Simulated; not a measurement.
## Field gradients of Sc2ZnS4 from run to run

Cell of run 1: a Materials Project structure (computed, not necessarily an observed phase), atoms as given.

Space group Fd-3m:1 (No. 227); a = 10.5004 Å.

```csv
site,Wyckoff,site symmetry,x,y,z
Sc,16c,.-3m,0.6250,0.3750,0.8750
Zn,8b,-43m,0.2500,0.2500,0.7500
S,32e,.3m,0.3794,0.6206,0.1206
```

One atom of each set is listed; the run and its k-mesh use a cell of 14 atoms with edges of 7.42, 7.42, 7.42 Å.

All runs are DFT with the program (plane waves and PAW, scalar-relativistic unless spin–orbit coupling is named, Γ-centred meshes, Fermi–Dirac smearing where given) in this cell.

Run 1: PBE, gradients read without the response of the cores, atoms as given; 420 eV, 5×5×5 k-points, smearing 0.02 eV.
Run 2: r2SCAN, gradients read without the response of the cores, atoms as given; 500 eV, 5×5×5 k-points, smearing 0.02 eV.
Run 3: PBEsol, gradients read without the response of the cores, atoms as given; 420 eV, 5×5×5 k-points, smearing 0.02 eV; the PAW files are those made for PBE.

| run | Sc V_zz (η) | S V_zz (η) |
| --- | --- | --- |
| 1 | 0.72 (0.00) | 5.78 (0.00) |
| 2 | ? | ? |
| 3 | 0.78 (0.00) | 5.75 (0.00) |

V_zz in 10²¹ V/m²; 2 of the 3 sets of like atoms are followed.

Task: Estimate the row of run 2.

Result: Sc: 0.66 (0.00); S: 5.42 (0.00). It lies nearest to run 3, from whose tensors on these sites it differs by 0.33 at most (largest principal value of the difference, on S).

Cost: 3 timed runs behind this (inputs of 14 atoms) needed 13 to 28 s of wall time each, on one thread of Intel Xeon Platinum 8488C (Sapphire Rapids). Launch command: `dft run input.yaml --threads 1 --pin off --max-ram 3072MiB --backend cpu --events-out ev --progress --plain --runs-dir out`. The hosts were shared, so the times are rough. The program was a development build.
